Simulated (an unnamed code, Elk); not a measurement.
MgSe: Kohn–Sham core eigenvalues

```
CELL_PARAMETERS angstrom
0.00000 2.72550 2.72550
2.72550 0.00000 2.72550
2.72550 2.72550 0.00000
ATOMIC_POSITIONS crystal
Mg 0.00000 0.00000 0.00000
Se 0.50000 0.50000 0.50000
```

Atom numbers follow the list: Mg1, Se2.

The cell is COD entry 9008673, as deposited and not checked against the literature; nothing was relaxed. It is an old determination, and later ones may differ.

Level of theory: DFT, PBE, all-electron APW+lo, Dirac cores, scalar-relativistic bands (Elk 11.2.3 with local patches).

Settings: a Γ-centred 9×9×9 k mesh, Fermi–Dirac smearing of 0.0272 eV, R·Kmax = 8 on the mean sphere radius, lmax = 10, no spin polarisation; Elk's stock basis has no local orbital for empty d or f shells, so empty levels can lie too high; the unnamed code's LAPW agrees with Elk's plain run of this crystal within 0.15 eV in the gap (where the two part, Elk's levels and gaps are left out).

Levels are Kohn–Sham eigenvalues in eV below the valence-band top. Cores are solved by the Dirac equation on point nuclei, without Breit or QED terms; the bands are scalar-relativistic. These are initial-state values: measured binding energies are usually larger (except deep s levels of the heaviest atoms), while splittings and shifts carry over better.

Mg1 (sphere radius 2.20 bohr, 10.43 e inside): 1s 1255.09
Se2 (sphere radius 2.40 bohr, 32.64 e inside): 1s 12494.1, 2s 1599.56, 2p1/2 1434.21, 2p3/2 1392.45, 3s 206.52, 3p1/2 149.98, 3p3/2 144.11

Shifts from these values (positive: deeper below the valence-band top) under changes of the run:

| change | Mg1 1s (eV) | Se2 1s (eV) | Se2 3p3/2 (eV) |
| --- | --- | --- | --- |
| volume scaled by 0.97 | -0.06 | +0.02 | +0.03 |
| functional PBEsol | -3.13 | -9.73 | -0.17 |
| volume scaled by 1.03 | +0.07 | -0.01 | -0.03 |
| functional AM05 | -5.68 | -19.85 | -0.28 |

Wall time with 2 atoms in the input: unnamed code, 12 s, on one thread of AMD EPYC 9R45 (Zen 5) or Arm Neoverse V1 (where recorded). Time covers all that its run computed. Some hosts were shared, and the unnamed code was a development build.
